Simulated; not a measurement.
# LaHg2 (P-3m1): convergence with smearing width

Aim: find how far smearing width must go before the results for LaHg2 settle, at LDA. This setting moves, with any that are tied to it; all else stays.

Everything below comes from runs of the program. Logs are shortened: lines on timing, memory, paths and dates and some standing lists are left out, and cuts for length are marked.

## (1) The structure

Symmetry: P-3m1, No. 164, trigonal system. The conventional cell has a = 4.960 Å, b = 4.960 Å, c = 3.650 Å, α = 90.00°, β = 90.00°, γ = 120.00°. Around Hg (site symmetry 3m) lie 3 Hg at 2.89 Å and 3 La at 3.30 Å. Around La (site symmetry -3m) lie 12 Hg at 3.30 to 3.50 Å and 2 La at 3.65 Å.

## (2) With smearing width 0.3 eV

The input, input.yaml:

```yaml
crystal:
  lattice:
    - [4.96, 0.0, 0.0]
    - [-2.48, 4.2954860028, 0.0]
    - [0.0, 0.0, 3.65]
  atoms:
    - { symbol: Hg, position: [0.6666666667, 0.3333333333, 0.55] }
    - { symbol: Hg, position: [0.3333333333, 0.6666666667, 0.45] }
    - { symbol: La, position: [0.0, 0.0, 0.0] }
hamiltonian:
  xc: lda
  pseudopotentials: { kind: paw }
kpoints:
  mp_grid: { grid: [5, 5, 6] }
scf:
  occupations: { method: fermi_dirac, width: 0.3 }
output:
  forces: true
  stress: true
  eigenvalues: true
```

Potentials or basis: built-in PAW.

On the command line:

```console
$ dft run input.yaml --threads 2 --pin off --max-ram 5632MiB --backend cpu --events-out ev --progress --plain --runs-dir out
```

The log of the run:

```text
Warning: RAYON_NUM_THREADS=2 ignored (pool sized by the plan → 2); use --threads N
band count auto-derived: 33 (N_el = 51.0; filled up to band 26; 31 by the electrons, moments and atoms)
Engine: dft, aarch64-unknown-linux-gnu
Pseudopotentials: kind: paw
Pseudopotential: Hg, paw, valence charge 20, recommended cutoff 420 eV (normal), Hg.paw
Pseudopotential: La, paw, valence charge 11, recommended cutoff 420 eV (normal), La.paw
Functional definition: SPW92
  exchange = slater_x
  correlation = pw_c
Crystal: 3 atoms, lattice volume = 77.765 Å³
Basis set: ecut = 420 eV, 1543 PW (Γ)
Bands: 33, of which v1, the nominal top of the filled ones, is band 26 counted from 1 (25 counted from 0)
Symmetry: 12 space group operations
Space group: P-3m1 (ITA 164), of the structure as read, at distance tolerance 4.3e-5 Å
k-points: 24 of 150
Non-local potential: Hg, projectors of the file, l = 0: 3, l = 1: 2, l = 2: 2, l = 3: 1
Non-local potential: La, projectors of the file, l = 0: 3, l = 1: 2, l = 2: 2, l = 3: 3
PAW form: soft (Blöchl's): semilocal exchange-correlation on the pseudo side does not see the compensation charge
PAW frozen core: Hg, regenerated for the run's functional, and the local potential with it (the file was generated under x = pbe(κ = 0.804, μ = 0.2195149727645171), c = pbe(β = 0.06672455060314922))
PAW frozen core: La, regenerated for the run's functional, and the local potential with it (the file was generated under x = pbe(κ = 0.804, μ = 0.2195149727645171), c = pbe(β = 0.06672455060314922))
PAW one-centre angular grid: Hg, 590 points (default); XC on 64 Gauss nodes
PAW one-centre angular grid: La, 590 points (default); XC on 64 Gauss nodes
Initial density: superposition of atomic densities (neutral atoms: chi_scale 0, normalization atom), corrected by the library's trained network
Initial wavefunctions: pseudopotential atomic-orbital guess
Functional: x = slater, c = lda
SCF iter   1: F=—  HF=-33123.139891 eV  |F-HF|=—  |Δ(HF+E_count)|=         —  Δρ=1.08e-2  dr2=7.91e-2  ethr=1.77e-3  ⟨swp⟩=5.7  Hψ=6187  notcnv=0
automatic band count: the SCF goes on with 40 bands, as 33 were too few: the levels above may hold too much charge
preconditioner: auto → Kerker (q_TF=auto, 2.543 Å⁻¹)  [metal: Δε(μ)=0.156 eV  Ē_g=10.913 eV  σ=0.300 eV  W_gap=0.13  n_scr=26 (ndim 8)  ℏωp=24.2 eV  f_vac=0.000  D(μ)=2.44/eV (n_scr^D=20)]
SCF iter   2: F=—  HF=-33123.127783 eV  |F-HF|=—  |Δ(HF+E_count)|=   1.21e-2  Δρ=6.19e-3  dr2=2.68e-2  ethr=1.55e-4  ⟨swp⟩=1.8  Hψ=1180  notcnv=0
SCF iter   3: F=—  HF=-33123.120440 eV  |F-HF|=—  |Δ(HF+E_count)|=   7.34e-3  Δρ=8.90e-4  dr2=7.47e-4  ethr=5.26e-5  ⟨swp⟩=2.0  Hψ=1242  notcnv=0
SCF iter   4: F=—  HF=-33123.120232 eV  |F-HF|=—  |Δ(HF+E_count)|=   2.08e-4  Δρ=1.97e-4  dr2=2.58e-5  ethr=1.46e-6  ⟨swp⟩=2.1  Hψ=1530  notcnv=0
SCF iter   5: F=—  HF=-33123.120239 eV  |F-HF|=—  |Δ(HF+E_count)|=   7.20e-6  Δρ=2.97e-5  dr2=7.49e-7  ethr=5.05e-8  ⟨swp⟩=2.0  Hψ=1317  notcnv=0
SCF iter   6: F=-33123.120239 eV  HF=-33123.120239 eV  |F-HF|=1.60e-8  |Δ(HF+E_count)|=   1.89e-7  Δρ=6.45e-6  dr2=3.14e-8  ethr=1.96e-10  ⟨swp⟩=6.4  Hψ=3869  notcnv=0
SCF 1 converged in 6 iterations: F = -33123.120239 eV  dr2 = 3.14e-8
SCF converged after 6 iterations
Free energy (F): -33123.120239 eV
Harris-Foulkes:  -33123.120239 eV  (|F-HF|=1.60e-8)
Internal energy: -33122.425301 eV  (E = F + TS)
E sigma→0 (E₀):  -33122.772770 eV
Entropy (-TS):   -0.694938 eV (-231.646 meV/atom)
Fermi energy:    14.423336 eV
--- Per-component energies (eV) ---
  E_band       = -823.680139
  E_kinetic    = 1401.508244
  E_local      = -6049.305282  (includes V_loc(G=0)·N_el)
  E_nonlocal   = 257.209719
  E_hartree    = 2600.647180
  E_xc         = -578.300556
  E_vxc        = -674.079638  (∫ρ·V_xc dr)
  E_paw        = -24552.941070  (= ΣΔE_a)
  E_vpaw       = -960.302355  (= ΣTr[D̂ρ^β])
  E_aug_tail   = 0.001672  (compensation charges beyond the density's cutoff)
  E_ewald      = -6202.720109
  E_core_change = 1.474902  (= ΣΔE_core)
  E_smearing   = -0.694938  (= −TS)
  E_closure    = 0.000000  (closes the sum)
  Σ components = -33123.120239   (vs F -33123.120239, Δ=0.00e0)
--- Forces (eV/Å), atoms counted from 1 ---
  atom   1  Hg     0.00000000     0.00000000    -0.22832603
  atom   2  Hg     0.00000000     0.00000000     0.22832603
  atom   3  La     0.00000000     0.00000000     0.00000000
  max |Σ_I F_I| component: 2.78e-17 eV/Å
--- Stress (GPa, compression-positive) ---
       -2.290569       0.000000       0.000000
        0.000000      -2.290569       0.000000
        0.000000       0.000000      -2.071160
  P = ⅓ Tr σ = -2.2174 GPa (-22.174 kbar)
--- Band table (eV; the first three rows and the last of 24) ---
  k-point 0: bands = ["-101.1170", "-101.1134", "-49.4204", "-49.4204", "-49.3678", "-49.3678", "-49.3664", "-49.3591", "-18.4493", "-2.1598", "-2.1598", "-1.6924", "5.9357", "6.7536", "6.7774", "6.7774", "6.9240", "6.9240", "7.2441", "7.4263", "7.4263", "7.6803", "7.6803", "13.4516", "13.4516", "13.8541", "14.2988", "16.0780", "16.0780", "16.2751", "16.3566", "16.3985", "16.3985", "16.8744", "18.2297", "18.2297", "19.7965", "20.1527", "20.1527", "21.9436"]
  k-point 1: bands = ["-101.1170", "-101.1134", "-49.4204", "-49.4204", "-49.3678", "-49.3678", "-49.3671", "-49.3598", "-18.4266", "-2.1270", "-2.1270", "-1.9734", "6.1398", "6.7492", "6.7492", "6.8570", "6.8570", "7.0920", "7.3268", "7.3268", "7.4151", "7.6976", "7.6976", "13.8601", "13.8601", "13.9739", "14.8252", "15.9182", "16.0155", "16.0155", "16.3626", "16.4081", "16.4081", "16.8532", "17.2663", "17.2663", "18.1466", "21.0973", "21.0973", "21.8916"]
  k-point 2: bands = ["-101.1170", "-101.1133", "-49.4202", "-49.4202", "-49.3686", "-49.3677", "-49.3677", "-49.3612", "-18.3805", "-2.4819", "-2.0600", "-2.0600", "6.4055", "6.6056", "6.6056", "6.8219", "6.8219", "7.1664", "7.1664", "7.6959", "7.6959", "7.7752", "8.1943", "13.0082", "14.8363", "14.8363", "14.9961", "15.6674", "15.6674", "16.0002", "16.3746", "16.5004", "16.5004", "16.5913", "16.5913", "16.7364", "18.9568", "19.5521", "19.5521", "20.2184"]
  k-point 23: bands = ["-101.1156", "-101.1148", "-49.4245", "-49.4017", "-49.3884", "-49.3655", "-49.3637", "-49.3633", "-18.3540", "-2.6589", "-2.0991", "-2.0736", "6.2661", "6.4403", "6.4952", "6.6209", "7.0732", "7.1900", "7.5977", "7.8397", "7.8565", "8.1901", "9.6860", "10.5255", "13.7080", "13.9491", "14.3146", "16.0993", "16.1843", "16.2578", "16.2662", "16.3839", "16.4813", "16.5271", "18.1394", "18.2081", "18.3146", "18.5807", "20.3069", "22.5939"]
```

Run time: 1.9 s. Hardware: 2 threads of Arm Neoverse V2, shared host; peak memory 0.37 GiB.

Results:

| Item | Value |
| --- | --- |
| Free energy | -33123.1202 eV |
| Pressure | -2.2 GPa |
| Largest force | 0.228 eV/Å |
| Band gap on the k mesh | none (metal or under the smearing width) |

## (3) With smearing width 0.2 eV

input.yaml: that of step 2 with these lines changed.

```diff
@@ -15,3 +15,3 @@
 scf:
-  occupations: { method: fermi_dirac, width: 0.3 }
+  occupations: { method: fermi_dirac, width: 0.2 }
 output:
```

Potentials or basis: built-in PAW.

On the command line:

```console
$ dft run input.yaml --threads 2 --pin off --max-ram 5632MiB --backend cpu --events-out ev --progress --plain --runs-dir out
```

Wall time 1.5 s (2 threads of Arm Neoverse V2, shared host); peak memory 0.36 GiB.

Results:

| Property | Result |
| --- | --- |
| Free energy | -33122.9280 eV |
| Pressure | -2.7 GPa |
| Largest force | 0.246 eV/Å |
| Band gap on the k mesh | none (metal or under the smearing width) |

## (4) With smearing width 0.15 eV

input.yaml: that of step 3 with these lines changed.

```diff
@@ -15,3 +15,3 @@
 scf:
-  occupations: { method: fermi_dirac, width: 0.2 }
+  occupations: { method: fermi_dirac, width: 0.15 }
 output:
```

On the command line:

```console
$ dft run input.yaml --threads 2 --pin off --max-ram 5632MiB --backend cpu --events-out ev --progress --plain --runs-dir out
```

Run time: 1.5 s. Hardware: 2 threads of Arm Neoverse V2, shared host; peak memory 0.36 GiB.

Results:

| Quantity | Value |
| --- | --- |
| Free energy | -33122.8616 eV |
| Pressure | -2.9 GPa |
| Largest force | 0.258 eV/Å |
| Band gap on the k mesh | none (metal or under the smearing width) |

## (5) With smearing width 0.1 eV

input.yaml: that of step 4 with these lines changed.

```diff
@@ -15,3 +15,3 @@
 scf:
-  occupations: { method: fermi_dirac, width: 0.15 }
+  occupations: { method: fermi_dirac, width: 0.1 }
 output:
```

On the command line:

```console
$ dft run input.yaml --threads 2 --pin off --max-ram 5632MiB --backend cpu --events-out ev --progress --plain --runs-dir out
```

Run time: 1.5 s. Hardware: 2 threads of Arm Neoverse V2, shared host; peak memory 0.36 GiB.

What came out:

- Free energy: -33122.8155 eV
- Pressure: -3.0 GPa
- Largest force: 0.273 eV/Å
- Band gap on the k mesh: none (metal or under the smearing width)

## (6) With smearing width 0.05 eV

input.yaml: that of step 5 with these lines changed.

```diff
@@ -15,3 +15,3 @@
 scf:
-  occupations: { method: fermi_dirac, width: 0.1 }
+  occupations: { method: fermi_dirac, width: 0.05 }
 output:
```

Potentials or basis: built-in PAW.

On the command line:

```console
$ dft run input.yaml --threads 2 --pin off --max-ram 5632MiB --backend cpu --events-out ev --progress --plain --runs-dir out
```

Wall time 1.5 s (2 threads of Arm Neoverse V2, shared host); peak memory 0.36 GiB.

Results (log left out):

* Free energy: -33122.7914 eV
* Pressure: -3.1 GPa
* Largest force: 0.294 eV/Å
* Band gap on the k mesh: none (metal or under the smearing width)

## (7) With smearing width 0.025 eV

input.yaml: that of step 6 with these lines changed.

```diff
@@ -15,3 +15,3 @@
 scf:
-  occupations: { method: fermi_dirac, width: 0.05 }
+  occupations: { method: fermi_dirac, width: 0.025 }
 output:
```

On the command line:

```console
$ dft run input.yaml --threads 2 --pin off --max-ram 5632MiB --backend cpu --events-out ev --progress --plain --runs-dir out
```

It took 1.5 s on 2 threads of Arm Neoverse V2, shared host; peak memory 0.36 GiB.

Results (log left out):

```
Free energy            : -33122.7872 eV
Pressure               : -3.2 GPa
Largest force          : 0.304 eV/Å
Band gap on the k mesh : none (metal or under the smearing width)
```

## (8) With smearing width 0.01 eV

input.yaml: that of step 7 with these lines changed.

```diff
@@ -15,3 +15,3 @@
 scf:
-  occupations: { method: fermi_dirac, width: 0.025 }
+  occupations: { method: fermi_dirac, width: 0.01 }
 output:
```

On the command line:

```console
$ dft run input.yaml --threads 2 --pin off --max-ram 5632MiB --backend cpu --events-out ev --progress --plain --runs-dir out
```

It took 1.5 s on 2 threads of Arm Neoverse V2, shared host; peak memory 0.36 GiB.

The run converged. Its results:

```yaml
Free_energy: -33122.7859 eV
Pressure: -3.2 GPa
Largest_force: 0.303 eV/Å
Band_gap_on_the_k_mesh: none (metal or under the smearing width)
```

## (9) With smearing width 0.005 eV

input.yaml: that of step 8 with these lines changed.

```diff
@@ -15,3 +15,3 @@
 scf:
-  occupations: { method: fermi_dirac, width: 0.01 }
+  occupations: { method: fermi_dirac, width: 0.005 }
 output:
```

Potentials or basis: built-in PAW.

On the command line:

```console
$ dft run input.yaml --threads 2 --pin off --max-ram 5632MiB --backend cpu --events-out ev --progress --plain --runs-dir out
```

Wall time 1.4 s (2 threads of Arm Neoverse V2, shared host); peak memory 0.36 GiB.

Results (log left out):

```
Free energy            : -33122.7855 eV
Pressure               : -3.2 GPa
Largest force          : 0.302 eV/Å
Band gap on the k mesh : none (metal or under the smearing width)
```

## (10) The series at a glance

```tsv
smearing width	energy less the tightest run, at zero smearing (meV/atom)	pressure (GPa)	largest force (eV/Å)	SCF cycles	CPU time (s)	peak memory (GiB)
0.3 eV	4.19	-2.22	0.228	6	3.6	0.37
0.2 eV	3.27	-2.72	0.246	7	2.9	0.36
0.15 eV	2.82	-2.90	0.258	6	2.8	0.36
0.1 eV	1.71	-3.04	0.273	6	2.8	0.36
0.05 eV	0.18	-3.15	0.294	6	2.8	0.36
0.025 eV	-0.20	-3.17	0.304	6	2.8	0.36
0.01 eV	-0.06	-3.18	0.303	6	2.8	0.36
0.005 eV	0.00	-3.18	0.302	6	2.6	0.36
```

Against the tightest run, the energy stays within 1 meV/atom from 0.05 eV on; the pressure stays within 0.1 GPa from 0.05 eV on; the largest force stays within 0.005 eV/Å from 0.025 eV on. Narrower smearing needs a denser k mesh, so at a fixed mesh the narrowest width isn't the most accurate. The tightest run that finished is the yardstick and may itself not be fully converged.

Caveats: the PAW data sets come from PBE, with cores solved anew for the run's functional, which leaves a small shift of forces and pressure.
